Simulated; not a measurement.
The system is Ti.

```xyz
1
Lattice="-0.0101 2.0699 2.0588 2.0689 0.0093 2.0394 2.0141 1.9958 0.0641" Properties=species:S:1:pos:R:3 pbc="T T T"
Ti    0.1193    0.0191   -0.0072
```

The cell isn't the ideal one: cell strained at random at fixed volume.

| Item | Value |
| --- | --- |
| Program | unnamed code |
| Task | relaxation of cell and atoms |
| Functional | revPBE |
| Dispersion | D3(BJ) |
| Potentials or basis | built-in PAW |
| Cutoff | 420 eV (not typed: the program's choice for these potentials) |
| k mesh | 8 × 9 × 9 |
| Occupations | gaussian, width 0.1 eV |
| Spin | no spin polarisation |
| Hubbard terms | Ti d U = 8 eV |

At the start: volume 16.73 Å³/atom.

Q: How do energy, volume and symmetry change on relaxing?

A: It ends after 27 steps and the volume is 29.50 Å³/atom (+76.3 %); space group P-1 (No. 2, to 0.05 Å).

Step by step:
| step | energy change (eV) | largest force (eV/Å) | volume (Å³) |
| --- | --- | --- | --- |
| 1 | 0.0000 | 0.0000 | 16.73 |
| 2 | -0.3769 | 0.0000 | 18.72 |
| 3 | -0.6385 | 0.0000 | 20.79 |
| 4 | -0.8189 | 0.0000 | 23.43 |
| 5 | -0.8882 | 0.0000 | 25.61 |
| 6 | -0.9085 | 0.0000 | 26.68 |
| 7 | -0.9172 | 0.0000 | 26.44 |
| 8 | -0.9183 | 0.0000 | 26.11 |
| 9 | -0.9186 | 0.0000 | 26.20 |
| 10 | -0.9187 | 0.0000 | 26.19 |
| 11 | -1.0013 | 0.0000 | 26.19 |
| 12 | -1.0385 | 0.0000 | 27.54 |
| 13 | -1.0679 | 0.0000 | 29.43 |
| 14 | -1.0727 | 0.0000 | 30.23 |
| 15 | -1.0760 | 0.0000 | 29.59 |
| 16 | -1.0765 | 0.0000 | 29.56 |
| 17 | -1.0767 | 0.0000 | 29.56 |
| 18 | -1.0769 | 0.0000 | 29.53 |
| 19 | -1.0771 | 0.0000 | 29.40 |
| 20 | -1.0771 | 0.0000 | 29.39 |
| 21 | -1.0771 | 0.0000 | 29.38 |
| 22 | -1.0806 | 0.0000 | 29.38 |
| 23 | -1.0815 | 0.0000 | 29.16 |
| 24 | -1.0823 | 0.0000 | 29.47 |
| 25 | -1.0825 | 0.0000 | 29.50 |
| 26 | -1.0825 | 0.0000 | 29.50 |
| 27 | -1.0826 | 0.0000 | 29.50 |

Final structure:
```yaml
crystal:
  lattice:
    - [0.08241, 2.78870, 2.00171]
    - [2.69476, 0.13374, 1.95700]
    - [2.80481, 2.84924, -0.00467]
  atoms:
    - { symbol: Ti, position: [0.97374, 0.02181, 0.03669] }
```

Caveat: the electronic state changed during the relaxation; the volume moved by over 15 %; the plane-wave basis is chosen anew once the cell has moved, so the energies of steps on either side of that aren't comparable; U without spin polarisation on a metal has little footing; pairwise dispersion overbinds metals, which lowers pressure and volume; the PAW data sets come from PBE, with cores solved anew for the run's functional, which leaves a small shift of forces and pressure; the U is typed as a test and isn't derived for this compound.

Cost: the revPBE+D3(BJ)+U cell relaxation behind this took 1.8 min on one thread of AMD EPYC 9B45 (Zen 5), with a peak memory of 0.51 GiB. Command: `dft run input.yaml --threads 1 --pin off --max-ram 2560MiB --backend cpu --events-out ev --progress --plain --runs-dir out`. The host was shared, and the program was a development build.
